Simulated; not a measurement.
# Polymorphs of TiAl₂

These are results of DFT PBE, scalar-relativistic, plane waves, PAW, not measurements. All cells share a 420 eV cutoff and Γ-centred k meshes spaced at most about 0.3 Å⁻¹ (about 0.25 or finer for metals, 2π included). Spin is collinear in cells that carry moments; the others ran without spin or lost their moments.

Formation energies are uncorrected and refer to the elements' standard structures at the same level.

These are static total energies at zero pressure. The comparison covers the computed candidates alone. The k mesh leaves some 4 meV/atom of noise in the energy of each metallic cell. Another magnetic order may lie lower.

Invented guesses and database cells were relaxed alike, and ends that match in structure, energy and magnetic state were merged. ΔE counts from the first row. Coordination counts all near atoms (those within 1.25 times the shortest distance at each site; a plus sign parts nearer from farther groups; a slash parts the counts of unlike sites). The ends were matched against large subsets of the Crystallography Open Database and the Materials Project, so a missing match doesn't prove that a structure is unreported.

```csv
#,reached from,type and space group,atoms,Å³/atom,coordination,ΔE (meV/atom),gap on mesh (eV),moments,in databases,checks
1,a Materials Project cell,I4_1/amd (No. 141),12,16.0,"Ti 12, Al 12",0,0.00,none,Materials Project,-
2,a cell as deposited in COD,Cmmm (No. 65),6,16.0,"Ti 12, Al 12",4,0.00,none,COD,no imaginary mode at Γ (other wave vectors untested)
3,cadmium chloride type (R-3m),R-3m (No. 166),3,16.6,"Ti 12, Al 12",229,0.00,none,no match,-
4,random cell,P-6m2 (No. 187),3,16.8,"Ti 11, Al 11/14",467,0.00,"parallel, 0.6 μB",no match,-
5,random cell,Pmmm (No. 47),3,18.6,"Ti 8, Al 7",666,0.00,none,no match,-
6,random cell,P4/mmm (No. 123),6,20.9,"Ti 2+4, Al 2/6",909,0.00,none,no match,-
7,random cell,P4_2/mnm (No. 136),6,23.3,"Ti 6, Al 4",1160,0.00,none,no match,-
8,cuprite type (Pn-3m),"cuprite, Pn-3m (No. 224)",6,36.4,"Ti 4, Al 2",2121,0.00,none,no match,-
```

The first two are tied within the noise. The first: Space group I4_1/amd (No. 141), tetragonal, a = 3.968 Å, c = 24.311 Å. Around Ti lie 10 Al at 2.74–2.88 Å and 2 Ti at 3.03 Å; Al on its first site is surrounded by 6 Al at 2.73–2.89 Å and 6 Ti at 2.81–2.88 Å; around Al on its second site lie 4 Ti at 2.74 Å and 8 Al at 2.81–2.89 Å. Its energy over the elements is −0.43 eV/atom. A negative formation energy is needed for stability but isn't enough: competing phases decide. The Crystallography Open Database (COD) lists a cell that the form in Cmmm (No. 65) matches; that form lies 4 meV/atom higher at this level, which the functional's error, temperature, pressure or magnetic order may reverse in nature.

Space group I4_1/amd:1 (No. 141). a = 3.968 Å, b = 3.968 Å, c = 24.311 Å, α = 90.00°, β = 90.00°, γ = 90.00°
```tsv
atom	site	symmetry	x	y	z
Ti	8e	2mm.	0.0000	0.5000	0.1721
Al	8e	2mm.	0.0000	0.0000	0.4135
Al	8e	2mm.	0.0000	0.0000	0.2501
```

The second: Space group Cmmm (No. 65), orthorhombic, a = 3.933 Å, b = 12.150 Å, c = 4.008 Å. Around Ti lie 10 Al at 2.73–2.89 Å and 2 Ti at 3.01 Å; Al on a site of symmetry mmm is surrounded by 4 Ti at 2.73 Å and 8 Al at 2.81–2.90 Å; around Al on a site of symmetry m2m lie 6 Al at 2.72–2.90 Å and 6 Ti at 2.82–2.89 Å; Al on a second site of symmetry mmm is surrounded by 4 Ti at 2.76 Å and 8 Al at 2.81–2.88 Å. Counting all near atoms, the first and the second both have Ti 12, Al 12. Shaken at random and relaxed again, row 2 came back. Cells without such a test can be saddle points.

```cif
data_structure
_symmetry_space_group_name_H-M 'P 1'
_symmetry_Int_Tables_number 1
_cell_length_a 6.3854
_cell_length_b 6.3854
_cell_length_c 4.0085
_cell_angle_alpha 90.000
_cell_angle_beta 90.000
_cell_angle_gamma 144.130
_cell_volume 95.77
loop_
_atom_site_label
_atom_site_type_symbol
_atom_site_fract_x
_atom_site_fract_y
_atom_site_fract_z
_atom_site_occupancy
Ti1 Ti 0.65605 0.34395 0.00000 1
Ti2 Ti 0.34395 0.65605 0.00000 1
Al1 Al 0.00000 0.00000 0.00000 1
Al2 Al 0.82709 0.17291 0.50000 1
Al3 Al 0.17291 0.82709 0.50000 1
Al4 Al 0.50000 0.50000 0.50000 1
```
